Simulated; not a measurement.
CdS (Greenockite): the effect of functional

The system is CdS (Greenockite).

```xyz
4
Lattice="4.1500 0.0000 0.0000 -2.0750 3.5940 0.0000 0.0000 0.0000 6.7370" Properties=species:S:1:pos:R:3 pbc="T T T"
Cd    2.0750    1.1980    3.3685
Cd    0.0000    2.3960    0.0000
S     2.0750    1.1980    5.8949
S     0.0000    2.3960    2.5264
```

Alike in all runs:

| Item | Value |
| --- | --- |
| Program | unnamed code |
| Task | band structure |
| Potentials or basis | all-electron LAPW, scalar-relativistic |
| Cutoff | 227 eV (chosen from the basis error) |
| Basis error allowed | 0.002 eV/atom |
| k mesh | 7 × 7 × 4 |
| Occupations | fermi-dirac, width 0.05 eV |
| Spin | no spin polarisation |

```csv
functional,gap on the mesh (eV),pressure (GPa),largest force (eV/Å)
LDA,0.91,-3.1,0.06
PBEsol,1.06,-1.0,0.07
r2SCAN,?,?,?
```

Task: What does the run with functional r2SCAN give?

Result: gap on the mesh 1.66 eV; pressure 0.7 GPa; largest force 0.07 eV/Å.

Wall time of the runs with 4 atoms in the input: LDA band structure, 28 s; PBEsol band structure, 30 s; r2SCAN band structure, 32 s. They ran on 2 threads of Arm Neoverse V1. Each time covers all that its run computed. The hosts were shared, and the program was a development build.
